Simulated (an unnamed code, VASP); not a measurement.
## Two plane-wave programs on AlFe

```
Fe Al
1.0
     3.07434    0.00000    0.00000
     0.00000    3.07434    0.00000
     0.00000    0.00000    3.07434
Fe Al
1 1
Direct
  0.50000 0.50000 0.50000
  0.00000 0.00000 0.00000
```

Alike in both runs: task single point; functional PBE; k mesh 6 × 6 × 6; occupations gaussian, width 0.1 eV; collinear spin.

```csv
,VASP,unnamed code
version,VASP 6.6.1,unnamed code
potentials or method,"VASP PAW PBE potentials, release 64 (Fe, Al)","scalar-relativistic, plane waves, PAW"
plane-wave cutoff (eV),520,420
valence electrons in the cell,11,19
```

VASP gave:

* gap on the k mesh at the Fermi level (eV): none
* pressure (GPa): -18.5
* net moment per atom (μB): 0.76
* size of the moment on the site where the two differ most (μB): 0.06

Problem. What did the unnamed code give for the same quantities?

Solution. gap on the k mesh at the Fermi level (eV): none; pressure (GPa): -18.6; net moment per atom (μB): 0.77; size of the moment on the site where the two differ most (μB): 0.10.

Site moments also hang on the region over which each program counts them. A gap of «none» marks a metal or a gap that the smearing closes. The two sets of potentials don't hold the same shells in valence.

Caveats: so large a pressure means that the cell lies far from this level's equilibrium, or that cutoff or potentials fall short (VASP).
